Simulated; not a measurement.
**Which way does SnO2 + ZrS2 ⇌ SnS2 + ZrO2 run?**

Plane-wave DFT with scalar-relativistic PAW potentials, cutoff 420 eV, Γ-centred meshes chosen by cell and gap, Gaussian smearing with energies taken to zero width. Every cell was relaxed (cell and atoms) in a run of its own, within the symmetry of its start. Functional: PBE+D3(BJ).

Total energies hold large constants for each element; a whole number of eV per atom of each element is taken off below, which cancels in a balanced reaction.

| compound | lowest structure computed | structures tried | V (Å³/atom) | gap on mesh (eV) | E (eV per formula unit, common shift removed) |
| --- | --- | --- | --- | --- | --- |
| SnO2 | P4_2/mnm | 4 | 12.37 | 0.84 | -5.6239 |
| ZrS2 | P-3m1 | 1 | 21.82 | 0.66 | -5.6692 |
| SnS2 | P-3m1 | 3 | 22.57 | 1.25 | -2.3999 |
| ZrO2 | P2_1/c | 4 | 11.78 | 3.64 | -10.7739 |

Work out the reaction energy at 0 K.

ΔE = E(SnS2) + E(ZrO2) − E(SnO2) − E(ZrS2) = -1.881 eV, or -181 kJ per mole of reaction (-313 meV/atom). The right side is lower: Sn takes S and Zr takes O. Pauling's electronegativities (Zr 1.33, Sn 1.96; O 3.44, S 2.58) would pair Zr with O, the most ionic bond; the result follows that. All four are computed as solids; where they are solids at ordinary conditions entropy changes little. A lower structure that wasn't tried would shift the value, and mixed crystals may lie lower than either side.

Time and hardware: 4 timed runs behind this (PBE+D3(BJ) cell relaxation; inputs of 3 to 12 atoms) needed 8 s to 4 min of wall time each, on 1 to 4 threads of various Arm Neoverse and Intel Xeon processors. Launch command of the longest: `dft run input.yaml --threads 4 --pin off --max-ram 10240MiB --backend cpu --events-out ev --progress --plain --runs-dir out`. The hosts were shared, so the times are rough. The program was a development build.
